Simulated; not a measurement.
# RbAu (Pm-3m): reference runs

Reference runs on RbAu: the cell as given and a disturbed copy.

Program: an electronic-structure code. These are calculated values, not measurements. Logs are shortened: lines on timing, memory, paths and dates and some standing lists are left out, and cuts for length are marked.

### Step 1. Starting point

Symmetry: Pm-3m, No. 221, cubic system. The conventional cell has a = 4.098 Å, b = 4.098 Å, c = 4.098 Å, α = 90.00°, β = 90.00°, γ = 90.00°. Around Au (site symmetry m-3m) lie 8 Rb at 3.55 Å. Around Rb (site symmetry m-3m) lie 8 Au at 3.55 Å.

### Step 2. Single point, PBE

Contents of input.yaml:

```yaml
crystal:
  lattice:
    - [4.098, 0.0, 0.0]
    - [0.0, 4.098, 0.0]
    - [0.0, 0.0, 4.098]
  atoms:
    - { symbol: Au, position: [0.0, 0.0, 0.0] }
    - { symbol: Rb, position: [0.5, 0.5, 0.5] }
kpoints:
  mp_grid: { grid: [7, 7, 7] }
scf:
  occupations: { method: fermi_dirac, width: 0.05 }
hamiltonian:
  xc: pbe
  pseudopotentials: { kind: all_electron, lapw: { basis_error: 0.001 } }
output:
  forces: true
  stress: true
  eigenvalues: true
  populations: true
```

Potentials or basis: all-electron LAPW, scalar-relativistic.

Started as:

```sh
dft run input.yaml --threads 1 --pin off --max-ram 3072MiB --backend cpu --events-out ev --progress --plain --runs-dir out
```

Log:

```text
Warning: RAYON_NUM_THREADS=1 ignored (pool sized by the plan → 1); use --threads N
Au: projections on atomic orbitals take those of the free atom 1s2 2s2 2p6 3s2 3p6 3d10 4s2 4p6 4d10 4f14 5s2 5p6 5d10 6s1, of charge +0.00 (hamiltonian.pseudopotentials.projection_atoms)
Rb: projections on atomic orbitals take those of the free atom 1s2 2s2 2p6 3s2 3p6 3d10 4s2 4p6 5s1, of charge +0.00 (hamiltonian.pseudopotentials.projection_atoms)
LAPW: plane waves up to 5.864 Å⁻¹, error target 1.0e-3 eV per atom; small_component_spin mean_spin; Rb in spheres of 1.657 Å, 25 of its electrons in bands, Dirac shells []; Au in spheres of 1.892 Å, 33 of its electrons in bands, Dirac shells [] (how accurate: hamiltonian.pseudopotentials.lapw.basis_error, Limitations)
Engine: dft, aarch64-unknown-linux-gnu
Pseudopotentials: kind: all_electron
Pseudopotential: Au, LAPW, valence charge 33, lapw/all_electron/scalar/gaussian/Au, Koelling and Harmon's equation, gaussian nucleus
Pseudopotential: Rb, LAPW, valence charge 25, lapw/all_electron/scalar/gaussian/Rb, Koelling and Harmon's equation, gaussian nucleus
Functional definition: PBE
  parameter kappa = 0.804
  parameter beta = 0.06672455060314922
  exchange = pbe_x(kappa = kappa, mu = beta*pi^2/3)
  correlation = pbe_c(beta = beta)
Crystal: 2 atoms, lattice volume = 68.820 Å³
Basis set: ecut = 131.014130046752 eV, 251 PW (Γ), exchange–correlation at level 2
Bands: 35, of which v1, the nominal top of the filled ones, is band 29 counted from 1 (28 counted from 0)
Symmetry: 48 space group operations
Space group: Pm-3m (ITA 221), of the structure as read, at distance tolerance 4.1e-5 Å
k-points: 20 of 343
Non-local potential: Au, projectors of the file, none
Non-local potential: Rb, projectors of the file, none
Initial density: superposition of atomic densities (chi_scale 0.1, normalization cell, long waves kept (reshape's long-wave potential 0.00 eV rms))
Initial wavefunctions: plane waves of lowest kinetic energy (no species holds an atomic orbital)
Functional: x = pbe(κ = 0.804, μ = 0.2195149727645171), c = pbe(β = 0.06672455060314922)
iter 1 solved again at ethr=1.51e-4 eV; its pass at ethr=1.00e-1 eV (dr2=8.77e-2 eV) is discarded
SCF iter   1: F=—  HF=-598348.096795 eV  |F-HF|=—  |Δ(HF+E_count)|=         —  Δρ=6.41e-3  dr2=8.76e-2  ethr=1.51e-4  ⟨swp⟩=2.9  Hψ=4206  notcnv=0
preconditioner: auto → Resta (q_TF=auto, 2.652 Å⁻¹)  ε∞=4.2  [insulator: Δε(μ)=1.085 eV  Ē_g=10.577 eV  σ=0.050 eV  W_gap=1.00  n_scr=18 (ndim 8)  ℏωp=19.0 eV  f_vac=0.213  D(μ)=0.00/eV (n_scr^D=0)  ε∞_Penn≈4.2]
SCF iter   2: F=—  HF=-598348.066535 eV  |F-HF|=—  |Δ(HF+E_count)|=   3.03e-2  Δρ=6.36e-3  dr2=8.70e-2  ethr=1.51e-4  ⟨swp⟩=2.0  Hψ=2276  notcnv=0
SCF iter   3: F=—  HF=-598348.031702 eV  |F-HF|=—  |Δ(HF+E_count)|=   3.48e-2  Δρ=4.20e-3  dr2=4.04e-2  ethr=1.50e-4  ⟨swp⟩=2.0  Hψ=2148  notcnv=0
SCF iter   4: F=—  HF=-598348.029569 eV  |F-HF|=—  |Δ(HF+E_count)|=   2.13e-3  Δρ=2.25e-3  dr2=1.23e-2  ethr=6.96e-5  ⟨swp⟩=2.0  Hψ=2100  notcnv=0
SCF iter   5: F=—  HF=-598348.030359 eV  |F-HF|=—  |Δ(HF+E_count)|=   7.90e-4  Δρ=7.10e-4  dr2=1.25e-3  ethr=2.12e-5  ⟨swp⟩=2.2  Hψ=2238  notcnv=0
iter 6 solved again at ethr=5.60e-8 eV; its pass at ethr=2.15e-6 eV (dr2=3.25e-5 eV) is discarded
SCF iter   6: F=—  HF=-598348.029961 eV  |F-HF|=—  |Δ(HF+E_count)|=   3.98e-4  Δρ=1.51e-4  dr2=3.25e-5  ethr=5.60e-8  ⟨swp⟩=2.0  Hψ=3587  notcnv=0
SCF iter   7: F=—  HF=-598348.030012 eV  |F-HF|=—  |Δ(HF+E_count)|=   5.11e-5  Δρ=5.77e-5  dr2=2.78e-6  ethr=5.60e-8  ⟨swp⟩=2.4  Hψ=2167  notcnv=0
SCF iter   8: F=—  HF=-598348.030016 eV  |F-HF|=—  |Δ(HF+E_count)|=   3.59e-6  Δρ=9.45e-6  dr2=8.61e-8  ethr=4.79e-9  ⟨swp⟩=3.0  Hψ=2269  notcnv=0
SCF iter   9: F=-598348.030016 eV  HF=-598348.030016 eV  |F-HF|=1.82e-8  |Δ(HF+E_count)|=   1.76e-7  Δρ=3.47e-6  dr2=1.30e-8  ethr=1.48e-10  ⟨swp⟩=3.0  Hψ=2279  notcnv=0
SCF 1 converged in 9 iterations: F = -598348.030016 eV  dr2 = 1.30e-8
SCF converged after 9 iterations
Free energy (F): -598348.030016 eV
Harris-Foulkes:  -598348.030016 eV  (|F-HF|=1.82e-8)
Internal energy: -598348.030015 eV  (E = F + TS)
E sigma→0 (E₀):  -598348.030016 eV
Entropy (-TS):   -0.000001 eV (-0.000 meV/atom)
Fermi energy:    9.263770 eV
--- Per-component energies (eV) ---
  E_band       = -3545.977625
  E_kinetic    = 672926.586830
  E_xc         = -12659.334329
  E_electrostatic = -1258615.282516  (all electrons and nuclei)
  E_smearing   = -0.000001  (= −TS)
  E_closure    = 0.000000  (closes the sum)
  E_atoms      = -598343.363048  (free atoms, spherical and without spin; not in F)
  Σ components = -598348.030016   (vs F -598348.030016, Δ=0.00e0)
  Basis errors (estimates in eV, not in F): energy 3.2e-4 per atom: plane waves 2.9e-4 (1.5e-4 summed), levels above the bands 2.0e-74, relativity 6.1e-8, radial functions 2.6e-5, core shells 2.0e-7; eigenvalues (radial functions only) 3.7e-5; not estimated: angular momenta, meshes, grids; target (lapw.basis_error) 1.0e-3; muffin-tin radii Rb 1.657 Å, Au 1.892 Å
--- Forces (eV/Å), atoms counted from 1 ---
  atom   1  Au    -0.00000000     0.00000000    -0.00000000
  atom   2  Rb     0.00000000    -0.00000000    -0.00000000
  max |Σ_I F_I| component: 7.40e-31 eV/Å
--- Stress (GPa, compression-positive) ---
        0.992182       0.000000       0.000000
        0.000000       0.992182       0.000000
        0.000000       0.000000       0.992182
  P = ⅓ Tr σ = 0.9922 GPa (9.922 kbar)
--- Band table (eV; the first three rows and the last of 20) ---
  k-point 0: bands = ["-210.6079", "-210.6079", "-210.6079", "-94.7998", "-89.7731", "-89.7731", "-89.7723", "-89.7723", "-89.7723", "-67.8627", "-67.8625", "-67.8625", "-67.8625", "-67.8624", "-67.8624", "-67.8624", "-46.2544", "-46.2544", "-46.2544", "-17.8196", "-1.7973", "-1.7973", "-1.7973", "5.3039", "6.1821", "6.1821", "6.6832", "6.6832", "6.6832", "13.9176", "13.9176", "15.5692", "15.5692", "15.5692", "18.0643"]
  k-point 1: bands = ["-210.6079", "-210.6079", "-210.6079", "-94.7998", "-89.7731", "-89.7731", "-89.7723", "-89.7723", "-89.7723", "-67.8627", "-67.8625", "-67.8625", "-67.8625", "-67.8624", "-67.8624", "-67.8624", "-46.2546", "-46.2544", "-46.2544", "-17.8155", "-1.8845", "-1.7922", "-1.7922", "5.5503", "6.2007", "6.2658", "6.6706", "6.6706", "6.6899", "13.1809", "13.9114", "15.1919", "15.1919", "15.4253", "18.0264"]
  k-point 2: bands = ["-210.6079", "-210.6079", "-210.6079", "-94.7998", "-89.7731", "-89.7731", "-89.7723", "-89.7723", "-89.7723", "-67.8627", "-67.8625", "-67.8625", "-67.8625", "-67.8624", "-67.8624", "-67.8624", "-46.2549", "-46.2544", "-46.2544", "-17.8060", "-2.0702", "-1.7808", "-1.7808", "6.1098", "6.2431", "6.5829", "6.6434", "6.6434", "6.7051", "11.4092", "13.8961", "14.5697", "14.5697", "16.3579", "17.9416"]
  k-point 19: bands = ["-210.6079", "-210.6079", "-210.6079", "-94.7998", "-89.7731", "-89.7731", "-89.7723", "-89.7723", "-89.7723", "-67.8627", "-67.8625", "-67.8625", "-67.8625", "-67.8624", "-67.8624", "-67.8624", "-46.2551", "-46.2551", "-46.2551", "-17.7598", "-2.0684", "-2.0677", "-2.0677", "6.4733", "6.5146", "6.5146", "6.8954", "6.8954", "8.7066", "11.0516", "11.0516", "11.6732", "16.7757", "17.0098", "17.0098"]
--- Löwdin populations: 2 sites ---
  site symbol       q [e]
     0     Au     79.5661
     1     Rb     36.3632
  spilling = 0.000609 (of n_electrons = 116.000000)
```

It took 7.6 s on 1 thread of Arm Neoverse V1, shared host; peak memory 0.27 GiB.

Results:

* Free energy: -598348.0300 eV
* Pressure: 1.0 GPa
* Band gap on the k mesh: 1.10 eV, indirect (least direct gap 2.35 eV)
* Loewdin charges: Au -0.57; Rb +0.64 e

Caveat: spin-orbit coupling is left out, which moves the levels of the heavy elements; an odd mesh through Γ misses points on the zone boundary, where band edges often lie. Expect the measured gap to be larger: semilocal functionals such as PBE lack the derivative discontinuity.

### Step 3. Single point, PBE (atoms moved at random, drawn with an rms of 0.05 Å)

Changes to input.yaml since step 2:

```diff
@@ -6,4 +6,4 @@
   atoms:
-    - { symbol: Au, position: [0.0, 0.0, 0.0] }
-    - { symbol: Rb, position: [0.5, 0.5, 0.5] }
+    - { symbol: Au, position: [0.000455, 0.000911, -0.001016] }
+    - { symbol: Rb, position: [0.498887, 0.502004, 0.490601] }
 kpoints:
```

Potentials or basis: all-electron LAPW, scalar-relativistic.

Started as:

```sh
dft run input.yaml --threads 1 --pin off --max-ram 3072MiB --backend cpu --events-out ev --progress --plain --runs-dir out
```

Log:

```text
Warning: RAYON_NUM_THREADS=1 ignored (pool sized by the plan → 1); use --threads N
Au: projections on atomic orbitals take those of the free atom 1s2 2s2 2p6 3s2 3p6 3d10 4s2 4p6 4d10 4f14 5s2 5p6 5d10 6s1, of charge +0.00 (hamiltonian.pseudopotentials.projection_atoms)
Rb: projections on atomic orbitals take those of the free atom 1s2 2s2 2p6 3s2 3p6 3d10 4s2 4p6 5s1, of charge +0.00 (hamiltonian.pseudopotentials.projection_atoms)
LAPW: plane waves up to 5.915 Å⁻¹, error target 1.0e-3 eV per atom; small_component_spin mean_spin; Rb in spheres of 1.645 Å, 25 of its electrons in bands, Dirac shells []; Au in spheres of 1.878 Å, 33 of its electrons in bands, Dirac shells [] (how accurate: hamiltonian.pseudopotentials.lapw.basis_error, Limitations)
[... 9 set-up lines as earlier in the session ...]
Crystal: 2 atoms, lattice volume = 68.820 Å³
Basis set: ecut = 133.2885589014384 eV, 251 PW (Γ), exchange–correlation at level 2
Bands: 35, of which v1, the nominal top of the filled ones, is band 29 counted from 1 (28 counted from 0)
Symmetry: 1 space group operations
Space group: P1 (ITA 1), of the structure as read, at distance tolerance 4.1e-5 Å
k-points: 172 of 343 (time reversal used)
[... 5 set-up lines as earlier in the session ...]
iter 1 solved again at ethr=1.53e-4 eV; its pass at ethr=1.00e-1 eV (dr2=8.85e-2 eV) is discarded
SCF iter   1: F=—  HF=-598348.096101 eV  |F-HF|=—  |Δ(HF+E_count)|=         —  Δρ=6.43e-3  dr2=8.84e-2  ethr=1.53e-4  ⟨swp⟩=3.0  Hψ=36317  notcnv=0
preconditioner: auto → Resta (q_TF=auto, 2.652 Å⁻¹)  ε∞=4.2  [insulator: Δε(μ)=1.085 eV  Ē_g=10.577 eV  σ=0.050 eV  W_gap=1.00  n_scr=18 (ndim 8)  ℏωp=19.0 eV  f_vac=0.216  D(μ)=0.00/eV (n_scr^D=0)  ε∞_Penn≈4.2]
SCF iter   2: F=—  HF=-598348.066276 eV  |F-HF|=—  |Δ(HF+E_count)|=   2.98e-2  Δρ=6.42e-3  dr2=8.88e-2  ethr=1.52e-4  ⟨swp⟩=2.0  Hψ=19593  notcnv=0
SCF iter   3: F=—  HF=-598348.031176 eV  |F-HF|=—  |Δ(HF+E_count)|=   3.51e-2  Δρ=4.24e-3  dr2=4.12e-2  ethr=1.52e-4  ⟨swp⟩=2.0  Hψ=18652  notcnv=0
SCF iter   4: F=—  HF=-598348.028860 eV  |F-HF|=—  |Δ(HF+E_count)|=   2.32e-3  Δρ=2.22e-3  dr2=1.21e-2  ethr=7.11e-5  ⟨swp⟩=2.0  Hψ=18046  notcnv=0
iter 5 solved again at ethr=2.03e-6 eV; its pass at ethr=2.08e-5 eV (dr2=1.18e-3 eV) is discarded
SCF iter   5: F=—  HF=-598348.029698 eV  |F-HF|=—  |Δ(HF+E_count)|=   8.38e-4  Δρ=6.92e-4  dr2=1.18e-3  ethr=2.03e-6  ⟨swp⟩=2.0  Hψ=31492  notcnv=0
SCF iter   6: F=—  HF=-598348.029290 eV  |F-HF|=—  |Δ(HF+E_count)|=   4.08e-4  Δρ=1.48e-4  dr2=3.01e-5  ethr=2.03e-6  ⟨swp⟩=2.2  Hψ=18607  notcnv=0
SCF iter   7: F=—  HF=-598348.029343 eV  |F-HF|=—  |Δ(HF+E_count)|=   5.30e-5  Δρ=5.68e-5  dr2=2.69e-6  ethr=5.19e-8  ⟨swp⟩=2.9  Hψ=18738  notcnv=0
SCF iter   8: F=—  HF=-598348.029347 eV  |F-HF|=—  |Δ(HF+E_count)|=   3.54e-6  Δρ=9.29e-6  dr2=8.59e-8  ethr=4.63e-9  ⟨swp⟩=3.0  Hψ=19539  notcnv=0
SCF iter   9: F=-598348.029347 eV  HF=-598348.029347 eV  |F-HF|=1.78e-8  |Δ(HF+E_count)|=   1.64e-7  Δρ=3.44e-6  dr2=1.34e-8  ethr=1.48e-10  ⟨swp⟩=3.0  Hψ=19653  notcnv=0
SCF 1 converged in 9 iterations: F = -598348.029347 eV  dr2 = 1.34e-8
SCF converged after 9 iterations
Free energy (F): -598348.029347 eV
Harris-Foulkes:  -598348.029347 eV  (|F-HF|=1.78e-8)
Internal energy: -598348.029346 eV  (E = F + TS)
E sigma→0 (E₀):  -598348.029346 eV
Entropy (-TS):   -0.000001 eV (-0.000 meV/atom)
Fermi energy:    9.263623 eV
--- Per-component energies (eV) ---
  E_band       = -3545.979370
  E_kinetic    = 672926.600085
  E_xc         = -12659.335914
  E_electrostatic = -1258615.293517  (all electrons and nuclei)
  E_smearing   = -0.000001  (= −TS)
  E_closure    = 0.000000  (closes the sum)
  E_atoms      = -598343.363048  (free atoms, spherical and without spin; not in F)
  Σ components = -598348.029347   (vs F -598348.029347, Δ=0.00e0)
  Basis errors (estimates in eV, not in F): energy 3.3e-4 per atom: plane waves 3.0e-4 (1.5e-4 summed), levels above the bands 2.0e-74, relativity 7.6e-8, radial functions 2.4e-5, core shells 2.4e-7; eigenvalues (radial functions only) 4.0e-5; not estimated: angular momenta, meshes, grids; target (lapw.basis_error) 1.0e-3; muffin-tin radii Rb 1.645 Å, Au 1.878 Å
--- Forces (eV/Å), atoms counted from 1 ---
  atom   1  Au    -0.00715107     0.00498506    -0.03814862
  atom   2  Rb     0.00715058    -0.00498470     0.03814576
  max |Σ_I F_I| component: 2.86e-6 eV/Å
--- Stress (GPa, compression-positive) ---
        0.999535      -0.000280       0.002154
       -0.000280       0.999620      -0.001500
        0.002154      -0.001500       0.995019
  P = ⅓ Tr σ = 0.9981 GPa (9.981 kbar)
--- Band table (eV; the first three rows and the last of 172) ---
  k-point 0: bands = ["-210.6077", "-210.6077", "-210.6077", "-94.8000", "-89.7729", "-89.7728", "-89.7720", "-89.7720", "-89.7720", "-67.8629", "-67.8627", "-67.8627", "-67.8627", "-67.8626", "-67.8626", "-67.8626", "-46.2547", "-46.2547", "-46.2546", "-17.8195", "-1.7973", "-1.7971", "-1.7971", "5.3041", "6.1816", "6.1822", "6.6826", "6.6831", "6.6831", "13.9109", "13.9178", "15.5693", "15.5696", "15.5780", "18.0632"]
  k-point 1: bands = ["-210.6077", "-210.6077", "-210.6077", "-94.8000", "-89.7729", "-89.7728", "-89.7720", "-89.7720", "-89.7720", "-67.8629", "-67.8627", "-67.8627", "-67.8627", "-67.8626", "-67.8626", "-67.8626", "-46.2547", "-46.2547", "-46.2546", "-17.8153", "-1.8845", "-1.7921", "-1.7921", "5.5505", "6.2002", "6.2659", "6.6705", "6.6705", "6.6894", "13.1778", "13.9116", "15.1921", "15.1923", "15.4292", "18.0266"]
  k-point 2: bands = ["-210.6077", "-210.6077", "-210.6077", "-94.8000", "-89.7729", "-89.7728", "-89.7720", "-89.7720", "-89.7720", "-67.8629", "-67.8627", "-67.8627", "-67.8627", "-67.8626", "-67.8626", "-67.8626", "-46.2551", "-46.2546", "-46.2546", "-17.8058", "-2.0702", "-1.7807", "-1.7807", "6.1098", "6.2426", "6.5829", "6.6433", "6.6433", "6.7046", "11.4086", "13.8965", "14.5700", "14.5702", "16.3588", "17.9420"]
  k-point 171: bands = ["-210.6077", "-210.6077", "-210.6077", "-94.8000", "-89.7729", "-89.7728", "-89.7720", "-89.7720", "-89.7720", "-67.8629", "-67.8627", "-67.8627", "-67.8627", "-67.8626", "-67.8626", "-67.8626", "-46.2554", "-46.2548", "-46.2547", "-17.7906", "-2.1730", "-1.8332", "-1.8318", "6.3700", "6.4382", "6.5079", "6.5926", "6.6461", "7.5029", "10.3454", "13.3508", "14.3828", "14.4085", "16.9032", "18.1754"]
--- Löwdin populations: 2 sites ---
  site symbol       q [e]
     0     Au     79.5661
     1     Rb     36.3632
  spilling = 0.000609 (of n_electrons = 116.000000)
```

populations.tsv:

```text
# site	symbol	l	j	q
# orbitals = lowdin
# n_electrons = 116.000000
# spilling = 0.000609
# projection_atom_Au: 1s2 2s2 2p6 3s2 3p6 3d10 4s2 4p6 4d10 4f14 5s2 5p6 5d10 6s1
# projection_atom_Rb: 1s2 2s2 2p6 3s2 3p6 3d10 4s2 4p6 5s1
0	Au	0_1S	-	2.000000
0	Au	0_2S	-	1.999993
0	Au	0_3S	-	1.999914
0	Au	0_4S	-	1.999184
0	Au	0_5S	-	1.989964
0	Au	0_6S	-	1.641240
0	Au	1_2P	-	6.000000
0	Au	1_3P	-	5.999999
0	Au	1_4P	-	5.999970
0	Au	1_5P	-	5.997245
0	Au	2_3D	-	10.000000
0	Au	2_4D	-	9.999999
0	Au	2_5D	-	9.938632
0	Au	3_4F	-	13.999999
1	Rb	0_1S	-	1.999999
1	Rb	0_2S	-	1.999948
1	Rb	0_3S	-	1.998992
1	Rb	0_4S	-	1.976537
1	Rb	0_5S	-	0.399552
1	Rb	1_2P	-	6.000000
1	Rb	1_3P	-	5.999974
1	Rb	1_4P	-	5.988160
1	Rb	2_3D	-	9.999997
```

Run time: 91 s. Hardware: 1 thread of Arm Neoverse V1, shared host; peak memory 0.53 GiB.

Results:

- Free energy: -598348.0293 eV
- Pressure: 1.0 GPa
- Largest force: 0.039 eV/Å
- Band gap on the k mesh: 1.10 eV, indirect (least direct gap 2.34 eV)
- Loewdin charges: Au -0.57; Rb +0.64 e

Forces in eV/Å, atoms in the order of the input:
```
Au  -0.007  0.005 -0.038
Rb   0.007 -0.005  0.038
```

Levels at points of the mesh, in eV from the valence-band top:
```
           k point  band 25  band 26  band 27  band 28  band 29  band 30  band 31  band 32  band 33  band 34
(0.00, 0.00, 0.00)    -2.52    -2.52    -2.02    -2.02    -2.02     5.20     5.21     6.86     6.86     6.87
```

Caveat: spin-orbit coupling is left out, which moves the levels of the heavy elements; an odd mesh through Γ misses points on the zone boundary, where band edges often lie.
